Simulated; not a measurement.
Cu2S:

```
CELL_PARAMETERS angstrom
4.24894 0.00000 0.00000
-2.12447 3.67969 0.00000
0.00000 0.00000 5.36506
ATOMIC_POSITIONS crystal
Cu 0.00000 0.00000 0.25000
Cu 0.66667 0.33333 0.25000
Cu 0.33333 0.66667 0.75000
Cu 0.00000 0.00000 0.75000
S 0.33333 0.66667 0.25000
S 0.66667 0.33333 0.75000
```

The cell comes from a database or a generator and needn't be the stable form of this composition.

Base run:

* Program: an electronic-structure code
* Functional: LDA
* Potentials or basis: built-in PAW
* Cutoff: 420 eV (not typed: the program's choice for these potentials)
* k mesh: 7 × 7 × 5
* Occupations: gaussian, width 0.02 eV
* Spin: no spin polarisation

Its results: band gap on the k mesh none (metal or under the smearing width); pressure -8.9 GPa.

Question: The run is repeated on the same cell with these changes: functional from LDA to PBE; occupations from gaussian, width 0.02 eV to gaussian, width 0.1 eV. What comes out?

Answer: Band gap on the k mesh none (metal or under the smearing width); pressure 1.3 GPa.

Caveats: the run has no spin polarisation; the PAW data sets come from PBE, with cores solved anew for the run's functional, which leaves a small shift of forces and pressure (some runs).

Wall time of the runs with 6 atoms in the input: LDA single point, 3.2 s; PBE single point, 4.2 s. They ran on 2 threads of Arm Neoverse V1. Each time covers all that its run computed. The hosts were shared, so the times are rough. The program was a development build.
